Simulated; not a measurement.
This input for EuZn₂Sb₂ was spoiled on purpose:

```yaml
crystal:
  lattice:
    - [4.559136015913, 2.886767758573e-11, 0.0]
    - [-2.279568007981, 3.948327609075, 0.0]
    - [0.0, 0.0, 7.591510148]
  atoms:
    - { symbol: Eu, position: [0.0, 0.0, 0.0], spin: 7.0 }
    - { symbol: Sb, position: [0.6666666666667, 0.3333333333333, 0.7331207626] }
    - { symbol: Sb, position: [0.3333333333333, 0.6666666666667, 0.2668792374] }
    - { symbol: Zn, position: [0.6666666666667, 0.3333333333333, 0.36321476] }
    - { symbol: Zn, position: [0.3333333333333, 0.6666666666667, 0.63678524] }
basis:
  ecutwfc: 420
  ecutrho_ratio: 4
kpoints:
  mp_grid: { grid: [6, 6, 4] }
hamiltonian:
  xc: pbe
  hubbard: { sites: [{ species: Eu, l: f, u_eff: 20.0 }] }
scf:
  occupations: { method: gaussian, width: 0.05 }
  max_iter: 75
output:
  forces: true
  stress: true
magnetization:
  spin_polarized: true
```

Launched as:
```sh
dft run input.yaml --threads 4 --pin off --max-ram 7168MiB --backend cpu --events-out ev --progress --plain --runs-dir out
```

What the program printed:

```
SCF iter   1: F=—  HF=-28373.507378 eV  |F-HF|=—  |Δ(HF+E_count)|=         —  Δρ=4.49e-2 (↑4.49e-2 ↓2.19e-2)  dr2=3.92e0  dr2_m=7.06e-1  M=7.002 μB ∫|m|=7.221 μB
SCF iter   2: F=—  HF=-28374.236660 eV  |F-HF|=—  |Δ(HF+E_count)|=   7.29e-1  Δρ=2.55e-2 (↑2.55e-2 ↓1.45e-2)  dr2=1.12e0  dr2_m=2.63e-1  M=6.997 μB ∫|m|=7.203 μB
SCF iter   3: F=—  HF=-28375.427732 eV  |F-HF|=—  |Δ(HF+E_count)|=    1.19e0  Δρ=8.22e-3 (↑8.22e-3 ↓5.55e-3)  dr2=1.28e-1  dr2_m=2.84e-2  M=6.998 μB ∫|m|=7.206 μB
SCF iter   4: F=—  HF=-28375.648972 eV  |F-HF|=—  |Δ(HF+E_count)|=   2.21e-1  Δρ=1.63e-3 (↑1.60e-3 ↓1.63e-3)  dr2=1.68e-2  dr2_m=3.42e-5  M=6.998 μB ∫|m|=7.215 μB
SCF iter   5: F=—  HF=-28375.647689 eV  |F-HF|=—  |Δ(HF+E_count)|=   1.28e-3  Δρ=9.14e-4 (↑9.14e-4 ↓8.72e-4)  dr2=4.50e-3  dr2_m=5.67e-5  M=6.997 μB ∫|m|=7.218 μB
SCF iter   6: F=—  HF=-28375.649304 eV  |F-HF|=—  |Δ(HF+E_count)|=   1.62e-3  Δρ=4.25e-4 (↑4.25e-4 ↓3.67e-4)  dr2=9.32e-4  dr2_m=1.48e-5  M=6.996 μB ∫|m|=7.223 μB
SCF iter   7: F=—  HF=-28375.649405 eV  |F-HF|=—  |Δ(HF+E_count)|=   1.01e-4  Δρ=9.97e-5 (↑9.97e-5 ↓9.73e-5)  dr2=1.02e-4  dr2_m=5.17e-7  M=6.996 μB ∫|m|=7.224 μB
SCF iter   8: F=—  HF=-28369.224848 eV  |F-HF|=—  |Δ(HF+E_count)|=         —  Δρ=7.52e-2 (↑7.52e-2 ↓3.74e-3)  dr2=9.56e0  dr2_m=1.77e0  M=6.114 μB ∫|m|=6.272 μB
...
SCF iter   3: F=—  HF=-28375.649526 eV  |F-HF|=—  |Δ(HF+E_count)|=   3.75e-5  Δρ=4.12e-5 (↑4.12e-5 ↓4.02e-5)  dr2=6.95e-5  dr2_m=7.20e-9  M=6.996 μB ∫|m|=7.225 μB
SCF iter   4: F=—  HF=-28375.649513 eV  |F-HF|=—  |Δ(HF+E_count)|=   1.33e-5  Δρ=1.29e-5 (↑1.24e-5 ↓1.29e-5)  dr2=1.72e-6  dr2_m=4.20e-9  M=6.996 μB ∫|m|=7.225 μB
SCF iter   5: F=—  HF=-28375.649513 eV  |F-HF|=—  |Δ(HF+E_count)|=   5.57e-8  Δρ=7.41e-6 (↑7.41e-6 ↓7.27e-6)  dr2=3.34e-7  dr2_m=2.26e-9  M=6.996 μB ∫|m|=7.225 μB
SCF iter   6: F=-28375.649513 eV  HF=-28375.649513 eV  |F-HF|=2.33e-8  |Δ(HF+E_count)|=   2.24e-7  Δρ=2.69e-6 (↑2.69e-6 ↓2.15e-6)  dr2=2.58e-8  dr2_m=7.91e-10  M=6.996 μB ∫|m|=7.225 μB
```

```
SCF 1 converged in 6 iterations: F = -28375.649513 eV  dr2 = 2.58e-8
SCF converged after 21 iterations (15 of them in the search for the orbital order of the open f shells)
Magnetization: 6.9963 μB (38.9981 up, 32.0019 down)
Absolute magnetization: 7.2260 μB (∫|ρ↑−ρ↓|, with the PAW one-centre terms)
Per-site moments (μB) at R_I (Å): [(6.96389, 1.37018), (-0.02293, 1.12692), (-0.02293, 1.12692), (-0.01080, 1.12692), (-0.01080, 1.12692)]
Free energy (F): -28375.649513 eV
E sigma→0 (E₀):  -28375.649208 eV
Entropy (-TS):   -0.000611 eV (-0.122 meV/atom)
Fermi energy:    9.040533 eV
--- Forces (eV/Å), atoms counted from 1 ---
  atom   1  Eu     0.00000000     0.00000000     0.00000000
  atom   2  Sb     0.00000000     0.00000000    -0.06020814
  atom   3  Sb     0.00000000     0.00000000     0.06020814
  atom   4  Zn     0.00000000     0.00000000     0.01335070
  atom   5  Zn     0.00000000     0.00000000    -0.01335070
--- Stress (GPa, compression-positive) ---
        0.289752       0.000000       0.000000
        0.000000       0.289752       0.000000
        0.000000       0.000000       0.459198
  P = ⅓ Tr σ = 0.3462 GPa (3.462 kbar)
```

Problem. What is wrong with it?

Solution. An enormous U. Against the sound input: hamiltonian.hubbard: {"sites": [{"species": "Eu", "l": "f", "u_eff": 6.0}]} → {"sites": [{"species": "Eu", "l": "f", "u_eff": 20.0}]} (the cap on iterations is only a precaution).

The run converged all the same, so nothing but a comparison shows the fault. Run time: 37 s on 4 threads of Arm Neoverse V1, with other jobs on the host, peak memory 0.71 GiB. The run before the change (PBE+U (U_eff = 6 eV on Eu 4f), 420 eV, 6×6×4 mesh) gave:

| run | P (GPa) | gap on the mesh (eV) | cell moment (μB) | largest force component (eV/Å) |
| --- | --- | --- | --- | --- |
| sound | 0.0 | metal | 6.99 | 0.002 |
| spoiled | 0.3 | metal | 7.00 | 0.060 |

The two runs also differ in their start: the sound one had the moments 7.63, 0.00, 0.00, 0.00, 0.00 μB typed, and went on from the state of an earlier run.

The chain of runs began from a structure of the Materials Project database, expanded in volume; all values here are this work's own. Such entries can be computed or ordered models and not known phases.

Of that run: The run wasn't fully tested for a lower electronic state. No antiparallel order was tried.
